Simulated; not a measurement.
# CuO: a faulty run and its cure

The input below was meant for crystalline CuO, with r2SCAN, plane waves and PAW.

```yaml
crystal:
  lattice:
    - [2.8795009639, 0.0, 0.0]
    - [0.039072758, 2.8792794796, 0.0]
    - [0.0174953863, 0.0172449008, 5.1763391994]
  atoms:
    - { symbol: Cu, position: [0.5, 0.0, 0.5], spin: -0.61 }
    - { symbol: Cu, position: [0.0, 0.5, 0.0], spin: 0.61 }
    - { symbol: O, position: [0.00157603, 0.99832822, 0.2501129] }
    - { symbol: O, position: [0.99842397, 0.00167178, 0.7498871] }
basis:
  ecutwfc: 500
kpoints:
  mp_grid: { grid: [14, 14, 8] }
hamiltonian:
  xc: r2scan
scf:
  occupations: { method: gaussian, width: 0.1 }
  max_iter: 12
  convergence: { dr2_threshold: "1e-19 eV" }
output:
  forces: true
  stress: true
  eigenvalues: true
  populations: true
magnetization:
  spin_polarized: true
```

Command:

```bash
dft run input.yaml --threads 1 --pin off --max-ram 2560MiB --backend cpu --events-out ev --progress --plain --runs-dir out
```

From the log (HF is the Harris–Foulkes energy, dr2 the density residual in eV):

```text
Pseudopotential: Cu, paw, valence charge 19, recommended cutoff 500 eV (meta_gga)
Pseudopotential: O, paw, valence charge 6, recommended cutoff 500 eV (meta_gga)
Crystal: 4 atoms, lattice volume = 42.916 Å³
Basis set: ecut = 500 eV, 1087 PW (Γ), exchange–correlation on 96×96×160 points (64 copies of the dense FFT grid, shifted against one another)
Bands: 31, of which v1, the nominal top of the filled ones, is band 25 counted from 1 (24 counted from 0)
Symmetry: 2 space group operations
Space group: P-1 (ITA 2), of the structure as read, at distance tolerance 3.5e-5 Å
k-points: 788 of 1568
PAW frozen core: Cu, regenerated for the run's functional (the file was generated under x = pbe(κ = 0.804, μ = 0.2195), c = pbe(β = 0.0667))
PAW frozen core: O, regenerated for the run's functional (the file was generated under x = pbe(κ = 0.804, μ = 0.2195), c = pbe(β = 0.0667))
Initial density: superposition of atomic densities
Starting moments: Σ|m| = 1.22 μB on 2 of 4 sites
Starting magnetic order: compensated ferrimagnet; no operation exchanges its spin sublattices
SCF iter   1: HF=-14396.628296 eV  Δρ=4.91e-2 (↑4.87e-2 ↓4.91e-2) dr2=4.20e-1  dr2_τ=2.26e-2  dr2_m=6.50e-1  M=-0.000 μB ∫|m|=0.494 μB
spin=Collinear: Kerker preconditioning applied to the charge; magnetization (m = ρ↑ − ρ↓) channel mixes plain (no charge-response kernel on spin).
SCF iter   2: HF=-14396.925936 eV  Δρ=3.26e-2 (↑3.26e-2 ↓3.24e-2) dr2=2.17e-1  dr2_τ=7.33e-3  dr2_m=2.41e-1  M=0.001 μB ∫|m|=0.581 μB  κ⁻¹=1.0e0(r=1)
SCF iter   3: HF=-14397.092932 eV  Δρ=2.34e-2 (↑2.32e-2 ↓2.34e-2) dr2=1.56e-1  dr2_τ=3.93e-3  dr2_m=9.78e-2  M=0.001 μB ∫|m|=0.633 μB  κ⁻¹=6.9e-2(r=2)
SCF iter   4: HF=-14397.327106 eV  Δρ=1.33e-2 (↑1.12e-2 ↓1.33e-2) dr2=7.41e-2  dr2_τ=7.91e-4  dr2_m=2.65e-2  M=0.005 μB ∫|m|=0.829 μB  κ⁻¹=4.6e-3(r=3)
   ...
SCF iter  10: HF=-14397.457156 eV  Δρ=3.25e-4 (↑3.18e-4 ↓3.25e-4) dr2=8.03e-5  dr2_τ=1.03e-6  dr2_m=1.45e-5  M=0.001 μB ∫|m|=1.546 μB  κ⁻¹=4.9e-5(r=8)
SCF iter  11: HF=-14397.457153 eV  Δρ=7.98e-4 (↑7.73e-4 ↓7.98e-4) dr2=3.28e-5  dr2_τ=1.46e-6  dr2_m=2.29e-4  M=0.000 μB ∫|m|=1.555 μB  κ⁻¹=3.1e-5(r=8)
SCF iter  12: HF=-14397.457305 eV  Δρ=2.28e-4 (↑2.28e-4 ↓2.21e-4) dr2=2.28e-5  dr2_τ=2.15e-7  dr2_m=1.53e-5  M=0.000 μB ∫|m|=1.543 μB  κ⁻¹=6.8e-5(r=8)
Error: did not converge after 12 iterations: dr2 = 2.28e-5 (threshold 1.00e-19), under the density mixer `broyden`, which `scf.mixing.algorithm: auto` chose by the deck's other keys (type `scf.mixing.algorithm: broyden` to keep it); raise `scf.max_iter`, which need not help a stalled SCF …
```

Problem. Name the fault and the cure.

Solution. The fault is an SCF threshold too tight for the iterations allowed. The residual can't fall so far within the iterations allowed. The cure is the default threshold.

Mended input, as a difference:

```diff
 scf:
-  max_iter: 12
-  convergence: { dr2_threshold: "1e-19 eV" }
```

With the mended input the run converges and gives a largest force of 0.014 eV/Å, site moments (μB) Cu -0.56, Cu +0.56.

The mended run took 5.1 min on 1 thread of Oxide Virtual Turin-like Processor (Zen 5), on a shared host, peak memory 1.9 GiB.